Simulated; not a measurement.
**C: what the sphere radii change**

How much do the results for C depend on the sphere radii?

Program: an electronic-structure code. Level of theory: DFT, r2SCAN, all-electron LAPW, scalar-relativistic. These are calculated values, not measurements.

**1. The structure to begin with**

Symmetry: Fd-3m, No. 227, cubic system. Conventional cell: a = 3.561 Å, b = 3.561 Å, c = 3.561 Å, α = 90.00°, β = 90.00°, γ = 90.00°. C (site symmetry -43m) has 4 C at 1.54 Å as nearest neighbours.

Coordinates:

```xyz
2
Lattice="0.0000 1.7804 1.7804 1.7804 0.0000 1.7804 1.7804 1.7804 0.0000" Properties=species:S:1:pos:R:3 pbc="T T T"
C     0.0000    0.0000    0.0000
C     0.8902    0.8902    0.8902
```

The cell is one relaxed in the Materials Project, used as it stands.

Atoms are numbered in the order of the input: C1, C2.

**2. With all sphere radii typed as 0.463 Å**

Input file input.yaml:

```yaml
crystal:
  lattice:
    - [0.0, 1.7803725545, 1.7803725545]
    - [1.7803725545, 0.0, 1.7803725545]
    - [1.7803725545, 1.7803725545, 0.0]
  atoms:
    - { symbol: C, position: [0.0, 0.0, 0.0] }
    - { symbol: C, position: [0.25, 0.25, 0.25] }
kpoints:
  mp_grid: { grid: [14, 14, 14] }
scf:
  occupations: { method: fermi_dirac, width: 0.03 }
hamiltonian:
  xc: r2scan
  pseudopotentials:
    kind: all_electron
    lapw: { basis_error: 0.0005, muffin_tin_radii: { C: 0.463 } }
output:
  forces: true
  stress: true
  eigenvalues: true
```

What it wrote, shortened:

```text
LAPW: plane waves up to 19.246 Å⁻¹, error target 5.0e-4 eV per atom; small_component_spin mean_spin; C in spheres of 0.463 Å, 6 of its electrons in bands, Dirac shells []
[...]
Pseudopotentials: kind: all_electron
Pseudopotential: C, LAPW, valence charge 6, Koelling and Harmon's equation, gaussian nucleus
Functional definition: r2SCAN
[...]
Crystal: 2 atoms, lattice volume = 11.287 Å³
Basis set: ecut = 1411.1967563442804 eV, 1363 PW (Γ), exchange–correlation at level 3
Bands: 10, of which v1, the nominal top of the filled ones, is band 6 counted from 1 (5 counted from 0)
Symmetry: 48 space group operations
Space group: Fd-3m (ITA 227), of the structure as read, at distance tolerance 2.2e-5 Å
k-points: 104 of 2744
[...]
SCF iter   1: F=—  HF=-2075.257852 eV  |F-HF|=—  |Δ(HF+E_count)|=         —  Δρ=1.37e-1  dr2=1.49e0  dr2_τ=1.51e-1  ethr=1.24e-2  ⟨swp⟩=2.0  Hψ=7077  notcnv=0
[...]
the basis was enlarged: its passes take 307.6 KiB over the memory plan, 1 of 1 planned eigensolver slots
SCF iter   5: F=-2075.007917 eV  HF=-2075.007917 eV  |F-HF|=3.02e-7  |Δ(HF+E_count)|=   5.00e-6  Δρ=4.73e-5  dr2=6.30e-8  dr2_τ=4.73e-8  ethr=2.19e-8  ⟨swp⟩=3.0  Hψ=2698  notcnv=0
[...]
SCF converged after 5 iterations
Free energy (F): -2075.007917 eV
[...]
E sigma→0 (E₀):  -2075.007917 eV
Fermi energy:    15.863042 eV
[...]
--- Forces (eV/Å), atoms counted from 1 ---
  atom   1  C     -0.00000000     0.00000000    -0.00000000
  atom   2  C     -0.00000000     0.00000000    -0.00000000
[...]
--- Stress (GPa, compression-positive) ---
       -0.366907       0.000000       0.000000
        0.000000      -0.366907      -0.000000
        0.000000      -0.000000      -0.366907
  P = ⅓ Tr σ = -0.3669 GPa (-3.669 kbar)
--- Band table (eV; the first three rows and the last of 104) ---
  k-point 0: bands = ["-256.1408", "-256.1275", "-9.0468", "13.6950", "13.6950", "13.6950", "19.5837", "19.5837", "19.5837", "27.6721"]
[...]
```

It took 27 s on 1 thread, shared host.

Read from it: pressure -0.37 GPa; gap on the k mesh 4.36 eV.

**3. With all sphere radii typed as 0.555 Å**

input.yaml, as its differences from that of step 2:

```diff
@@ -16,3 +16,3 @@
     kind: all_electron
-    lapw: { basis_error: 0.0005, muffin_tin_radii: { C: 0.463 } }
+    lapw: { basis_error: 0.0005, muffin_tin_radii: { C: 0.555 } }
 output:
```

What it wrote, shortened:

```text
LAPW: plane waves up to 15.828 Å⁻¹, error target 5.0e-4 eV per atom; small_component_spin mean_spin; C in spheres of 0.555 Å, 6 of its electrons in bands, Dirac shells []
[...]
[... 3 set-up lines as earlier in the session ...]
[...]
Crystal: 2 atoms, lattice volume = 11.287 Å³
Basis set: ecut = 954.5261177487791 eV, 749 PW (Γ), exchange–correlation at level 3
Bands: 10, of which v1, the nominal top of the filled ones, is band 6 counted from 1 (5 counted from 0)
[... 2 set-up lines as earlier in the session ...]
k-points: 104 of 2744
[...]
SCF iter   1: F=—  HF=-2075.257600 eV  |F-HF|=—  |Δ(HF+E_count)|=         —  Δρ=1.37e-1  dr2=1.48e0  dr2_τ=1.27e-1  ethr=1.23e-2  ⟨swp⟩=2.0  Hψ=7072  notcnv=0
[...]
the basis was enlarged: its passes take 394.5 KiB over the memory plan, 1 of 1 planned eigensolver slots
SCF iter   5: F=-2075.007869 eV  HF=-2075.007869 eV  |F-HF|=1.90e-7  |Δ(HF+E_count)|=   9.35e-6  Δρ=3.36e-5  dr2=3.11e-8  dr2_τ=1.22e-8  ethr=4.81e-8  ⟨swp⟩=3.0  Hψ=2654  notcnv=0
[...]
SCF converged after 5 iterations
Free energy (F): -2075.007869 eV
[...]
E sigma→0 (E₀):  -2075.007869 eV
Fermi energy:    15.863072 eV
[...]
--- Forces (eV/Å), atoms counted from 1 ---
  atom   1  C     -0.00000000    -0.00000000     0.00000000
  atom   2  C     -0.00000000    -0.00000000     0.00000000
[...]
--- Stress (GPa, compression-positive) ---
       -0.371752       0.000000       0.000000
        0.000000      -0.371752      -0.000000
        0.000000      -0.000000      -0.371752
  P = ⅓ Tr σ = -0.3718 GPa (-3.718 kbar)
--- Band table (eV; the first three rows and the last of 104) ---
  k-point 0: bands = ["-256.1413", "-256.1280", "-9.0468", "13.6950", "13.6950", "13.6950", "19.5837", "19.5837", "19.5837", "27.6722"]
[...]
```

It took 16 s on 1 thread, shared host.

Read from it: pressure -0.37 GPa; gap on the k mesh 4.36 eV.

**4. With all sphere radii typed as 0.648 Å**

input.yaml, as its differences from that of step 3:

```diff
@@ -16,3 +16,3 @@
     kind: all_electron
-    lapw: { basis_error: 0.0005, muffin_tin_radii: { C: 0.555 } }
+    lapw: { basis_error: 0.0005, muffin_tin_radii: { C: 0.648 } }
 output:
```

What it wrote, shortened:

```text
LAPW: plane waves up to 13.449 Å⁻¹, error target 5.0e-4 eV per atom; small_component_spin mean_spin; C in spheres of 0.648 Å, 6 of its electrons in bands, Dirac shells []
[...]
[... 3 set-up lines as earlier in the session ...]
[...]
Crystal: 2 atoms, lattice volume = 11.287 Å³
Basis set: ecut = 689.1563684556563 eV, 459 PW (Γ), exchange–correlation at level 3
Bands: 10, of which v1, the nominal top of the filled ones, is band 6 counted from 1 (5 counted from 0)
[... 2 set-up lines as earlier in the session ...]
k-points: 104 of 2744
[...]
SCF iter   1: F=—  HF=-2075.257137 eV  |F-HF|=—  |Δ(HF+E_count)|=         —  Δρ=1.36e-1  dr2=1.46e0  dr2_τ=1.21e-1  ethr=1.21e-2  ⟨swp⟩=2.0  Hψ=6904  notcnv=0
[...]
the basis was enlarged: its passes take 439.9 KiB over the memory plan, 1 of 1 planned eigensolver slots
SCF iter   5: F=-2075.007732 eV  HF=-2075.007732 eV  |F-HF|=1.66e-7  |Δ(HF+E_count)|=   1.60e-5  Δρ=2.57e-5  dr2=1.75e-8  dr2_τ=5.45e-9  ethr=5.88e-8  ⟨swp⟩=3.0  Hψ=2656  notcnv=0
[...]
SCF converged after 5 iterations
Free energy (F): -2075.007732 eV
[...]
E sigma→0 (E₀):  -2075.007732 eV
Fermi energy:    15.863108 eV
[...]
--- Forces (eV/Å), atoms counted from 1 ---
  atom   1  C     -0.00000000    -0.00000000    -0.00000000
  atom   2  C      0.00000000    -0.00000000     0.00000000
[...]
--- Stress (GPa, compression-positive) ---
       -0.372774      -0.000000       0.000000
       -0.000000      -0.372774       0.000000
        0.000000       0.000000      -0.372774
  P = ⅓ Tr σ = -0.3728 GPa (-3.728 kbar)
--- Band table (eV; the first three rows and the last of 104) ---
  k-point 0: bands = ["-256.1416", "-256.1282", "-9.0468", "13.6951", "13.6951", "13.6951", "19.5837", "19.5837", "19.5837", "27.6721"]
[...]
```

It took 9.9 s on 1 thread, shared host.

Result: pressure -0.37 GPa; gap on the k mesh 4.36 eV.

**5. The sweep in one table**

| sphere radius (Å) | energy from the first row (meV/atom) | pressure (GPa) | gap on the k mesh (eV) | SCF cycles, all passes | time |
| --- | --- | --- | --- | --- | --- |
| all sphere radii typed as 0.463 Å | 0.00 | -0.37 | 4.36 | 5 | 27 s |
| all sphere radii typed as 0.555 Å | 0.02 | -0.37 | 4.36 | 5 | 16 s |
| all sphere radii typed as 0.648 Å | 0.09 | -0.37 | 4.36 | 5 | 9.9 s |

Energies are those extrapolated to zero smearing.

**6. Outcome**

| quantity | value |
| --- | --- |
| largest change of energy from «all sphere radii typed as 0.463 Å» (zero smearing) | 0.1 meV/atom (all sphere radii typed as 0.648 Å) |
| pressure, in all runs (LAPW) | -0.37 GPa |
| gap, in all runs (LAPW) | 4.36 eV |

Across the runs the energy spans 0.1 meV/atom. A complete basis would give the same answer for any radius, so the spread shows part of the basis error. The pressure spans 0.01 GPa (LAPW).

These are semilocal Kohn-Sham gaps, which aren't the measured quantity. Such gaps usually fall short of the measured ones.
